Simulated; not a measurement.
A 2-atom cell of AgI (Fm-3m) from a materials database, relaxed with r2SCAN, was run in a plane-wave code under altered settings. All numbers are computed, without spin polarisation but where a row says otherwise.

```yaml
crystal:
  lattice:
    - [0.00000, 3.06256, 3.06256]
    - [3.06256, 0.00000, 3.06256]
    - [3.06256, 3.06256, 0.00000]
  atoms:
    - { symbol: Ag, position: [0.00000, 0.00000, 0.00000] }
    - { symbol: I, position: [0.50000, 0.50000, 0.50000] }
```

The base run's other keys:
```yaml
kpoints:
  mp_grid: { grid: [4, 4, 4] }
hamiltonian:
  xc: hse06
scf:
  occupations: { method: fixed }
  n_extra_bands: 4
```

It takes 12 iterations with 1139 plane waves at 420 eV and 8 k points, and leaves a mean stress of +0.80 GPa. The gap over this mesh is 1.821 eV. It ran on 4 threads of Arm Neoverse N1 (shared host).

Outcomes, with energy and stress as changes against the base:
```tsv
setting	outcome	ΔF (meV/atom)	Δ mean stress (GPa)	gap on the mesh (eV)	iterations	wall time
PBE hybrid, exx coeff 0.15, omega 0.1 1/Å	converged	–	0.0	1.533	13	10 s
PBE hybrid, exx coeff 1.0, omega 0.2078 1/Å	converged	–	-0.1	5.750	22	15 s
basis.ecutwfc: 250	converged, warned	+1081	+0.1	1.860	13	6.6 s
```
A dash marks a value that wasn't obtained or can't be compared. Stress is positive in compression. The base took 10 s.

- PBE hybrid, exx coeff 0.15, omega 0.1 1/Å. That is 15 % exact exchange, screened with ω = 0.1 1/Å, against HSE06's 25 % screened at 0.208 1/Å. The mean stress moves by 0.0 GPa and the gap on the mesh by -0.288 eV (to 1.533). Totals of different functionals aren't comparable. The program warns that on this mesh the truncation of the exchange isn't bounded, so part of the change can be an error of the mesh.
- PBE hybrid, exx coeff 1.0, omega 0.2078 1/Å. That is 100 % exact exchange, screened with ω = 0.2078 1/Å, against HSE06's 25 % screened at 0.208 1/Å. The mean stress moves by -0.1 GPa and the gap on the mesh by +3.929 eV (to 5.750). Totals of different functionals aren't comparable.
- basis.ecutwfc: 250. 531 plane waves in place of 1139. The free energy moves by +1081 meV an atom, the mean stress by +0.1 GPa and the gap on the mesh by +0.038 eV (to 1.860). The basis is too small: these are errors of the cutoff. Warned: cutoff below recommended.

No spin-orbit coupling is included; it can move band edges with weight on the heavy atoms by tenths of an eV.

The stress of a hybrid is loosely converged in these runs.

The meshes of the hybrids are coarse, so their gaps aren't converged to the digits shown.
